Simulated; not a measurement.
# BaPtSb (BaSbPt-type): exact exchange against the cheap answer (a further series)

One table from this session's results is given with a row withheld; the runs are named, their logs left out.

Computed with an electronic-structure code (DFT at several levels, plane waves, PAW, unless a step's input says otherwise).

1 further run of the same task is left out (set aside as unsound or not needed). Runs told in other sessions of the task aren't counted.

### Starting point

Symmetry: P-6m2, No. 187, hexagonal system. Conventional cell: a = 4.633 Å, b = 4.633 Å, c = 4.848 Å, α = 90.00°, β = 90.00°, γ = 120.00°. Ba (site symmetry -6m2) has 6 Pt at 3.61 Å and 6 Sb at 3.61 Å in its first shell of neighbours. Around Pt (site symmetry -6m2) lie 3 Sb at 2.67 Å. Around Sb (site symmetry -6m2) lie 3 Pt at 2.67 Å.

Structure file:

```xyz
3
Lattice="4.6327 0.0000 0.0000 -2.3164 4.0120 0.0000 0.0000 0.0000 4.8481" Properties=species:S:1:pos:R:3 pbc="T T T"
Ba    0.0000    0.0000    0.0000
Pt    0.0000    2.6747    2.4240
Sb    2.3164    1.3373    2.4240
```

An earlier run at PBE left this cell at 30.036 Å³/atom and 0.13 GPa (6×6×6 mesh), metallic.

All runs below keep this geometry.

Levels to run, all on a 4×4×4 mesh: PBE0 form (fraction 0.2); PBE0 form (fraction 0.15); LC-ωPBE. Hardware: 4 threads of Arm Neoverse V1, shared host.

An earlier series ran PBE on this mesh: volume 30.036 Å³/atom, pressure -0.01 GPa, metallic.

The first run:

Contents of input.yaml:

```yaml
crystal:
  lattice:
    - [4.6327019102, 0.0, 0.0]
    - [-2.3163509551, 4.0120375424, 0.0]
    - [0.0, 0.0, 4.848090889]
  atoms:
    - { symbol: Ba, position: [0.0, 0.0, 0.0] }
    - { symbol: Pt, position: [0.3333333333, 0.6666666667, 0.5] }
    - { symbol: Sb, position: [0.6666666667, 0.3333333333, 0.5] }
basis:
  ecutwfc: 420
  ecutrho_ratio: 4
kpoints:
  mp_grid: { grid: [4, 4, 4] }
hamiltonian:
  xc: { exchange: pbe, correlation: pbe, exx: { coeff: 0.2 } }
scf:
  occupations: { method: gaussian, width: 0.05 }
  n_extra_bands: 10
output:
  forces: true
  stress: true
  eigenvalues: true
  populations: true
  dos: { projected: true, de: 0.02 }
```

The run is started by

```console
$ dft run input.yaml --threads 4 --pin off --max-ram 8192MiB --backend cpu --events-out ev --progress --plain --runs-dir out
```

Among the steps run: PBE0 form (fraction 0.2); PBE0 form (fraction 0.15); LC-ωPBE.

One of the session's tables, all rows but one given; the rest of the session is left out.

It belongs to the step «The sweep». 

```
                    level  pressure (GPa)
     PBE (earlier series)             0.0
 PBE0 form (fraction 0.2)            -1.0
PBE0 form (fraction 0.15)            -0.7
                  LC-ωPBE               ?
```

Estimate the missing values for LC-ωPBE.

As computed: pressure (GPa): -2.9. In the column «pressure (GPa)» it is the lowest.

Caveats from the session: «metal» means no gap on the mesh; bands that overlap can still move apart without opening one. Gaps are over this coarse mesh alone, and total energies of different levels can't be compared. The program warned that the SCF threshold is loose for the stress of this hybrid run. For a metal under a hybrid functional this mesh is coarse. Warnings in the runs' records: stress scf threshold loose, filled band counts differ across k points, stress exchange threshold loose.

Time and hardware: 5 timed runs behind this (inputs of 3 atoms) took 1.4 to 68 s of wall time each (median 48 s), on 4 threads of Arm Neoverse V1. Of these: PBE single point, 1.4 s; PBE fixed-volume relaxation, 9.8 s; LC-wPBE single point, 68 s. This isn't a like-for-like benchmark. The machines were shared, and the program was a development build.
